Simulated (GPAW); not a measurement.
The system is Os.

```xyz
2
Lattice="2.7341 0.0000 0.0000 -1.3671 2.3678 0.0000 0.0000 0.0000 4.3197" Properties=species:S:1:pos:R:3 pbc="T T T"
Os    1.3671    0.7893    3.2398
Os    0.0000    1.5785    1.0799
```

| Item | Value |
| --- | --- |
| Program | GPAW 26.7.0 |
| Task | relaxation of cell and atoms |
| Functional | revPBE |
| Dispersion | D3(BJ) |
| Potentials or basis | the program's PAW data sets (release 1.2.1) made for this functional |
| Cutoff | 600 eV |
| Basis | pw |
| k mesh | 8 × 8 × 5 |
| Occupations | fermi-dirac, width 0.05 eV |
| Spin | no spin polarisation |

At the start: pressure -4.8 GPa; volume 13.98 Å³/atom.

Question: How do energy, volume and symmetry change on relaxing?

Answer: Over 9 steps the energy falls by 2.4 meV/atom and the volume is 13.83 Å³/atom (-1.1 %); space group P6_3/mmc (No. 194, to 0.05 Å).

Step by step:
```tsv
step	energy change (eV)	largest force (eV/Å)	pressure (GPa)	volume (Å³)
1	0.0000	0.0000	-4.80	27.96
2	-0.0038	0.0001	-2.21	27.79
3	-0.0043	0.0001	1.71	27.54
4	-0.0044	0.0000	1.47	27.55
5	-0.0046	0.0000	1.02	27.58
6	-0.0048	0.0000	0.43	27.62
7	-0.0048	0.0000	-0.21	27.66
8	-0.0048	0.0000	-0.21	27.66
9	-0.0049	0.0000	-0.20	27.66
```

Final structure:
```yaml
crystal:
  lattice:
    - [2.72280, 0.00000, 0.00000]
    - [-1.36140, 2.35802, 0.00000]
    - [0.00000, 0.00000, 4.30768]
  atoms:
    - { symbol: Os, position: [0.66667, 0.33333, 0.75000] }
    - { symbol: Os, position: [0.33333, 0.66667, 0.25000] }
```

Caveat: the real-space grid changes only in steps as the cell moves; pairwise dispersion overbinds metals, which lowers pressure and volume.

Time and hardware: the revPBE+D3(BJ) cell relaxation behind this (2 atoms in its input) took 87 s of wall time on one thread of Arm Neoverse V1. The host was shared with other jobs, which can slow a run.
